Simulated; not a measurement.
## Stress against strain in Be

```
CELL_PARAMETERS angstrom
-1.25312 1.25312 1.25312
1.25312 -1.25312 1.25312
1.25312 1.25312 -1.25312
ATOMIC_POSITIONS crystal
Be 0.00000 0.00000 0.00000
```

Structure from Materials Project entry mp-20 (possibly hypothetical), not relaxed further.

Method: DFT, PBE, all-electron LAPW, scalar-relativistic.

Numerical set-up: a Γ-centred 23×23×23 k mesh, Fermi–Dirac smearing of 0.03 eV, basis error target 0.25 meV/atom, no spin polarisation.

The strain is applied along the Cartesian axes of the cell as listed (γ is the engineering shear, twice εxy = εyz = εzx). Fractional coordinates are held (clamped ions).

σ is the change of stress from the unstrained cell, whose pressure is -0.90 GPa (positive in compression); in σ tension is positive, so slopes are stress–strain coefficients at that pressure. In a metal the k mesh adds noise.

Only quantities that a quadratic follows smoothly over the whole series are listed; rougher ones are left out.

| γ | σxy (GPa) |
| --- | --- |
| -0.0300 | -6.45 |
| -0.0100 | -2.04 |
| 0.0000 | 0.00 |
| 0.0100 | 1.96 |
| 0.0200 | 3.82 |
| 0.0300 | 5.60 |

(1) Fit the series and read off the stiffness at zero strain.

(2) One run, at γ = -0.0200, is withheld. Predict its row.

## Answers

(1) Least-squares fits y = p0 + p1 x + p2 x² to the rows give σxy (GPa): p1 = 201, p2 = -480. So C44 (clamped ions) = 201 GPa.

(2) The fits give -4.20; the run gave -4.25.

Time and hardware: 7 timed runs behind this took 6.2 to 18 s of wall time each (median 17 s), on one thread of Arm Neoverse V2. Launch command of the longest: `dft run input.yaml --threads 1 --pin off --max-ram 3072MiB --backend cpu --events-out ev --progress --plain --runs-dir out`. The hosts were shared, and the program was a development build.
